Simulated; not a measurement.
# MgTl: a hydrostatic pressure series

An exercise on one series of results from a longer session: the logs are not shown, and one member is left open.

Computed with an electronic-structure code (DFT r2SCAN, scalar-relativistic, plane waves, PAW, unless a step's input says otherwise).

1 further run of the same task is left out (set aside as unsound or not needed).

### Starting point

Symmetry: Pm-3m, No. 221, cubic system. Conventional cell: a = 3.635 Å, b = 3.635 Å, c = 3.635 Å, α = 90.00°, β = 90.00°, γ = 90.00°. Mg (site symmetry m-3m) is surrounded by 8 Tl at 3.15 Å. Tl (site symmetry m-3m) has 8 Mg at 3.15 Å in its first shell of neighbours.

Structure file:

```
Mg Tl
1.0
     3.63500    0.00000    0.00000
     0.00000    3.63500    0.00000
     0.00000    0.00000    3.63500
Mg Tl
1 1
Direct
  0.00000 0.00000 0.00000
  0.50000 0.50000 0.50000
```

This cell was relaxed beforehand with the same method: volume 24.02 Å³/atom, gap on the mesh none (metal).

Set-up of the first run:

input.yaml

```yaml
crystal:
  lattice:
    - [3.6698881866, 0.0, 0.0]
    - [0.0, 3.6698881866, 0.0]
    - [0.0, 0.0, 3.6698881866]
  atoms:
    - { symbol: Mg, position: [0.0, 0.0, 0.0] }
    - { symbol: Tl, position: [0.5, 0.5, 0.5] }
basis:
  ecutwfc: 500
kpoints:
  mp_grid: { grid: [12, 12, 12] }
hamiltonian:
  xc: r2scan
scf:
  occupations: { method: gaussian, width: 0.1 }
output:
  forces: true
  stress: true
  eigenvalues: true
relax:
  adjacent_minimum: "off"
  f_tol: 0.008
  max_steps: 50
  cell: { stress_tol: 0.08, p_target: -3.0 }
```

On the command line:

```
$ dft run input.yaml --threads 1 --pin off --max-ram 2560MiB --backend cpu --events-out ev --progress --plain --runs-dir out
```

Steps of the session up to this table: Relaxing at -3 GPa; Relaxing at 3 GPa; Relaxing at 8 GPa; 15 GPa; 30 GPa; Relaxing at 60 GPa.

One of the session's tables, all rows but one given; the rest of the session is left out.

It belongs to the step «Volume, cell and gap against pressure». Lengths are those of the vectors of the cell that was run:

```
P (GPa)  V (Å³/atom)  a (Å)  b (Å)  c (Å)  ΔH (eV/atom)
     -3        26.40  3.751  3.751  3.751        -0.471
      0        24.02  3.635  3.635  3.635         0.000
      3        22.52  3.558  3.558  3.558         0.435
      8        20.79  3.464  3.464  3.464         1.109
     15        19.23  3.375  3.375  3.375         1.981
     30            ?      ?      ?      ?             ?
     60        14.88  3.099  3.099  3.099         6.642
```

Q: Estimate the row for P (GPa) = 30 from the others.

Worked estimate for «V (Å³/atom)». A straight line through the neighbours (15, 19.23) and (60, 14.88) gives 19.23 + (14.88 − 19.23) × (30 − 15) / (60 − 15) = 17.78; a parabola fitted to 3 rows on both sides gives 16.69.

As computed: V (Å³/atom): 17.13; a (Å): 3.248; b (Å): 3.248; c (Å): 3.248; ΔH (eV/atom): 3.674. In «V (Å³/atom)» the line misses by +0.65 and the parabola by -0.44.

ΔH is E + PV over the energy at zero pressure; a, b and c are the vectors of the computed cell. 

To keep in mind: Other structures may take over in this range; these runs cannot find them.

Cost: 7 timed runs behind this (inputs of 2 atoms) took 14 to 33 s of wall time each (median 24 s), on one thread of Arm Neoverse V1 or Arm Neoverse V2. Of these: r2SCAN cell relaxation, 20 s. The hosts were shared with other jobs. The program was a development build.
